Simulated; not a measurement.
# ZrPt₃: pressure against volume

ZrPt₃, Pm-3m, a = 4.022 Å. The structure is a COD entry; whether it is the stable form wasn't checked. The program: r2SCAN, PAW, 500 eV, Γ-centred 10×10×10 mesh on 4 atoms, Gaussian smearing 0.10 eV; no spin polarisation. Symmetry fixes shape and atoms, so the cell is only scaled; pressure is positive in compression.

| V (Å³/atom) | P (GPa) |
| --- | --- |
| 15.289 | 17.34 |
| 15.777 | 7.91 |
| 16.265 | 0.00 |
| 16.753 | -6.62 |
| 17.241 | ? |

Question: Take V0 = 16.265 Å³/atom, fit the third-order Birch–Murnaghan form to the other rows, and predict the missing pressure.

Answer: With the Eulerian strain f = ½[(V0/V)^(2/3) − 1] and y = P/[3f(1 + 2f)^(5/2)], the form is the line y = B0 + 1.5 B0 (B0′ − 4) f. Rows (f, y): 0.02106, 247.6; 0.01026, 244.3; -0.00976, 237.5. Means f = 0.007187, y = 243.13; Σ(Δf)² = 0.0004891, ΣΔfΔy = 0.1610; the slope is their ratio. y = 240.8 + 329.2 f GPa, so B0 = 240.8 GPa and B0′ = 4 + 2 × (329.2)/(3 × 240.8) = 4.91. At V = 17.241, f = -0.01905, y = 234.53 and P = -12.16 GPa. The run gave -12.15 GPa, so the fit is 0.01 GPa too low, within twice the rms miss on the fitted rows (0.007 GPa). The form still works here, 33 % of the fitted range beyond its end.

Spin–orbit coupling is left out, which can shift energies with elements as heavy as these.

Wall-clock times with 4 atoms in the input, where recorded: r2SCAN single point (4 runs), 20 to 21 s each; r2SCAN cell relaxation, 88 s. They ran on one thread of Arm Neoverse V2. Launch command: `dft run input.yaml --threads 1 --pin off --max-ram 2560MiB --backend cpu --events-out ev --progress --plain --runs-dir out`. This isn't a like-for-like benchmark. The hosts were shared with other jobs. The program was a development build.
